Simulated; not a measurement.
Input and command of a plane-wave DFT calculation:

```yaml
crystal:
  lattice:
    - [0.0, 3.4361250043, 3.4361250043]
    - [3.4361250043, 0.0, 3.4361250043]
    - [3.4361250043, 3.4361250043, 0.0]
  atoms:
    - { symbol: Ti, position: [0.5, 0.5, 0.5], spin: -0.29 }
    - { symbol: Ti, position: [0.75, 0.75, 0.75], spin: -0.29 }
    - { symbol: Co, position: [0.125, 0.125, 0.125], spin: 0.76 }
    - { symbol: Co, position: [0.625, 0.125, 0.125], spin: 0.76 }
    - { symbol: Co, position: [0.125, 0.125, 0.625], spin: 0.76 }
    - { symbol: Co, position: [0.125, 0.625, 0.125], spin: 0.76 }
basis:
  ecutwfc: 420
kpoints:
  mp_grid: { grid: [10, 10, 10] }
hamiltonian:
  xc: pbe
scf:
  occupations: { method: gaussian, width: 0.1 }
output:
  forces: true
  stress: true
  eigenvalues: true
  populations: true
magnetization:
  spin_polarized: true
```

```bash
dft run input.yaml --threads 1 --pin off --max-ram 2560MiB --backend cpu --events-out ev --progress --plain --runs-dir out
```

Processor: Intel(R) Xeon(R) Processor @ 2.50GHz (Skylake/Cascade Lake), 1 thread, on a host shared with other jobs.

Task: Estimate time, memory and problem size.

Result: About 110 s on 1 thread of Intel(R) Xeon(R) Processor @ 2.50GHz (Skylake/Cascade Lake) (shared host), peak memory 0.66 GiB. It solves 58 bands at 47 k points (the mesh reduced by the symmetry that the task leaves, which can be less than the crystal's) with about 1591 plane waves, in 13 SCF iterations.
